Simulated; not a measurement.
Input and command of a plane-wave DFT calculation:

```yaml
crystal:
  lattice:
    - [-5.1913847067, -2.9972473579, 4.6404664631]
    - [5.1913847067, -2.9972473579, 4.6404664631]
    - [0.0, 5.9944947158, 4.6404664631]
  atoms:
    - { symbol: Ti, position: [0.7003834085, 0.7003834085, 0.7003834085], spin: 2.0 }
    - { symbol: Li, position: [0.2198645721, 0.2180720322, 0.7222595768] }
    - { symbol: Li, position: [0.2180720322, 0.7222595768, 0.2198645721] }
    - { symbol: Li, position: [0.7222595768, 0.2198645721, 0.2180720322] }
    - { symbol: Li, position: [0.2218597527, 0.2218597527, 0.2218597527] }
    - { symbol: Li, position: [0.7193291845, 0.7220292046, 0.2152161008] }
    - { symbol: Li, position: [0.7220292046, 0.2152161008, 0.7193291845] }
    - { symbol: Li, position: [0.2152161008, 0.7193291845, 0.7220292046] }
    - { symbol: Ta, position: [0.0024654445, 0.0024654445, 0.0024654445] }
    - { symbol: Ta, position: [0.5017667047, 0.5061649642, 0.0004153996] }
    - { symbol: Ta, position: [0.5061649642, 0.0004153996, 0.5017667047] }
    - { symbol: Ta, position: [0.0004153996, 0.5017667047, 0.5061649642] }
    - { symbol: Ta, position: [0.4948073447, 0.4948073447, 0.4948073447] }
    - { symbol: Ta, position: [0.010374101, 0.0018918736, 0.500633194] }
    - { symbol: Ta, position: [0.0018918736, 0.500633194, 0.010374101] }
    - { symbol: Ta, position: [0.500633194, 0.010374101, 0.0018918736] }
    - { symbol: O, position: [0.2568474157, 0.4478907901, 0.5774511762] }
    - { symbol: O, position: [0.7621464273, 0.9533472107, 0.5832912477] }
    - { symbol: O, position: [0.7583099045, 0.4561080863, 0.0813317082] }
    - { symbol: O, position: [0.2608630525, 0.9554411889, 0.0763821225] }
    - { symbol: O, position: [0.4503932801, 0.7541277497, 0.5862626471] }
    - { symbol: O, position: [0.9510250904, 0.2610232273, 0.5768390471] }
    - { symbol: O, position: [0.9568685781, 0.7607677592, 0.0785600367] }
    - { symbol: O, position: [0.455955968, 0.2590950406, 0.0765464669] }
    - { symbol: O, position: [0.5862626471, 0.4503932801, 0.7541277497] }
    - { symbol: O, position: [0.0785600367, 0.9568685781, 0.7607677592] }
    - { symbol: O, position: [0.0765464669, 0.455955968, 0.2590950406] }
    - { symbol: O, position: [0.5768390471, 0.9510250904, 0.2610232273] }
    - { symbol: O, position: [0.7541277497, 0.5862626471, 0.4503932801] }
    - { symbol: O, position: [0.2590950406, 0.0765464669, 0.455955968] }
    - { symbol: O, position: [0.2610232273, 0.5768390471, 0.9510250904] }
    - { symbol: O, position: [0.7607677592, 0.0785600367, 0.9568685781] }
    - { symbol: O, position: [0.4478907901, 0.5774511762, 0.2568474157] }
    - { symbol: O, position: [0.9554411889, 0.0763821225, 0.2608630525] }
    - { symbol: O, position: [0.9533472107, 0.5832912477, 0.7621464273] }
    - { symbol: O, position: [0.4561080863, 0.0813317082, 0.7583099045] }
    - { symbol: O, position: [0.5774511762, 0.2568474157, 0.4478907901] }
    - { symbol: O, position: [0.0813317082, 0.7583099045, 0.4561080863] }
    - { symbol: O, position: [0.0763821225, 0.2608630525, 0.9554411889] }
    - { symbol: O, position: [0.5832912477, 0.7621464273, 0.9533472107] }
  host:
    lattice:
      - [2.5956923534, 1.4986236789, 4.6404664631]
      - [-2.5956923534, 1.4986236789, 4.6404664631]
      - [0.0, -2.9972473579, 4.6404664631]
    atoms:
      - { symbol: Li, position: [0.718079406, 0.718079406, 0.718079406] }
      - { symbol: Li, position: [0.218079406, 0.218079406, 0.218079406] }
      - { symbol: Ta, position: [0.0001868166, 0.0001868166, 0.0001868166] }
      - { symbol: Ta, position: [0.5001868166, 0.5001868166, 0.5001868166] }
      - { symbol: O, position: [0.7738194801, 0.3816427072, 0.1380726001] }
      - { symbol: O, position: [0.8816427072, 0.2738194801, 0.6380726001] }
      - { symbol: O, position: [0.6380726001, 0.8816427072, 0.2738194801] }
      - { symbol: O, position: [0.2738194801, 0.6380726001, 0.8816427072] }
      - { symbol: O, position: [0.3816427072, 0.1380726001, 0.7738194801] }
      - { symbol: O, position: [0.1380726001, 0.7738194801, 0.3816427072] }
total_charge: 1
basis:
  ecutwfc: 420
  xc_grid: 2
kpoints:
  mp_grid: { grid: [2, 2, 2], shift: [0.5, 0.5, 0.5] }
hamiltonian:
  xc: pbe
scf:
  occupations: { method: gaussian, width: 0.01 }
output:
  forces: true
  stress: false
  eigenvalues: true
  populations: true
  charged_corrections:
    defect_position: [0.71807941, 0.71807941, 0.71807941]
    epsilon: [[45.7878, 0.0, 0.0], [0.0, 45.7878, 0.0], [0.0, 0.0, 37.948]]
  write_density: true
  write_potential: true
  elf: true
  volumetric_format: npy
magnetization:
  spin_polarized: true
relax:
  adjacent_minimum: "off"
  f_tol: 0.025
  max_steps: 45
```

```bash
dft run input.yaml --threads 4 --pin off --max-ram 10240MiB --backend cpu --events-out ev --progress --plain --runs-dir out
```

Processor: Intel(R) Xeon(R) Platinum 8488C (Sapphire Rapids), 4 threads, on a host shared with other jobs.

**Question.** How long does it run, and how much memory does it take?

**Answer.** About 110 s on 4 threads of Intel(R) Xeon(R) Platinum 8488C (Sapphire Rapids), on a shared host, peak memory 1.9 GiB. It solves 181 bands at 2 k points (the mesh reduced by symmetry) with about 8505 plane waves, in 77 SCF iterations over 9 ionic steps.
